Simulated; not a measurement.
## Cs3BiBr6 in 6 trial structures

Cs3BiBr6 was placed in 6 structures, taken from a database of computed structures, borrowed from other compounds or built from prototypes, and relaxed with PBEsol and then r2SCAN+rVV10 in a PAW code, symmetry kept. Energies are static, from a final single point; gaps are the least over its mesh and special points. Computed values for non-magnetic cells; some structures come from databases, others from prototypes and may be hypothetical.

```
                         start  ends in  volume (Å³/atom)  energy, r2SCAN+rVV10 (meV/atom)  gap, r2SCAN+rVV10 (eV)  shaken (PBEsol)
database cell Fm-3m (10 atoms)    Fm-3m             46.41                               53                    3.81       not tested
          Sm3AuO6 type (No. 2)     C2/m             39.13                               46                    1.62       not tested
         K3RuF6 type (No. 139)    Fm-3m             46.41                               53                    3.81       not tested
         Cs3YF6 type (No. 139)   I4/mmm             50.80                              107                    2.95       not tested
        Na3AlF6 type (No. 148)      R-3             43.87                                0                    3.94       not tested
       Na3GdBr6 type (No. 146)      R-3             43.83                                0                    3.94       not tested
```
Energies count from the lowest cell; the last column tells what a randomly displaced small cell does when relaxed without symmetry, which tests only the distortions that fit it.

Of the symmetric cells the lowest is the one started from Na3GdBr6 type (No. 146), which ends in R-3 (No. 148), 46 meV an atom below the next (Sm3AuO6 type (No. 2)). Other structures, not tried here, could lie lower.

The start from Na3AlF6 type (No. 148) relaxes into the same structure as Na3GdBr6 type (No. 146). The start from database cell Fm-3m (10 atoms) relaxes into the same structure as K3RuF6 type (No. 139).

The cells in order of energy (the first three):
- Na3GdBr6 type (No. 146): R-3, 43.83 Å³ an atom. Around Cs lie 6 Br at 3.61–3.77 Å; around Cs lie 6 Br at 3.47 Å; around Bi lie 6 Br at 2.86 Å; around Br lie 1 Bi at 2.86 Å and 3 Cs at 3.47–3.77 Å.
- Sm3AuO6 type (No. 2): C2/m, 39.13 Å³ an atom. Cs is surrounded by 8 Br at 3.48–3.85 Å; Cs is surrounded by 6 Br at 3.53–3.80 Å; Bi is surrounded by 6 Br at 2.83–2.93 Å; Br is surrounded by 1 Bi at 2.83 Å and 3 Cs at 3.78–3.84 Å; Br is surrounded by 5 Cs at 3.48–3.53 Å; Br is surrounded by 2 Bi at 2.93 Å and 3 Cs at 3.80–3.85 Å.
- K3RuF6 type (No. 139): Fm-3m, 46.41 Å³ an atom. Around Cs lie 12 Br at 4.35 Å; around Cs lie 6 Br at 3.31 Å; around Bi lie 6 Br at 2.83 Å; around Br lie 1 Bi at 2.83 Å and 5 Cs at 3.31–4.35 Å.

The lowest symmetric cell:
```yaml
crystal:
  lattice:
    - [4.46360, 2.57706, 6.35045]
    - [-4.46360, 2.57706, 6.35045]
    - [0.00000, -5.15412, 6.35045]
  atoms:
    - { symbol: Cs, position: [0.74853, 0.74853, 0.74853] }
    - { symbol: Cs, position: [0.48952, 0.48952, 0.48952] }
    - { symbol: Cs, position: [0.23057, 0.23057, 0.23057] }
    - { symbol: Bi, position: [0.98949, 0.98949, 0.98949] }
    - { symbol: Br, position: [0.66419, 0.86191, 0.18454] }
    - { symbol: Br, position: [0.18454, 0.66419, 0.86191] }
    - { symbol: Br, position: [0.86191, 0.18454, 0.66419] }
    - { symbol: Br, position: [0.11695, 0.79428, 0.31483] }
    - { symbol: Br, position: [0.79428, 0.31483, 0.11695] }
    - { symbol: Br, position: [0.31483, 0.11695, 0.79428] }
```

Spin-orbit coupling is left out; in compounds of Pb, Bi, Tl or Hg it can lower a gap by up to about 1 eV, split its edges or invert the bands.

Wall time of the runs with 10 atoms in the input: r2SCAN+rVV10 single point (6 runs), 21 s to 2.4 min each; PBEsol relaxation (6 runs), 29 s to 3.3 min each; r2SCAN+rVV10 relaxation (6 runs), 66 s to 5 min each. They ran on 4 threads of various Arm Neoverse and Intel Xeon processors. Launch command: `dft run input.yaml --threads 4 --pin off --max-ram 4608MiB --backend cpu --events-out ev --progress --plain --runs-dir out`. The times give a sense of scale, and aren't a controlled comparison. The hosts were shared, so the times are rough. The program was a development build.
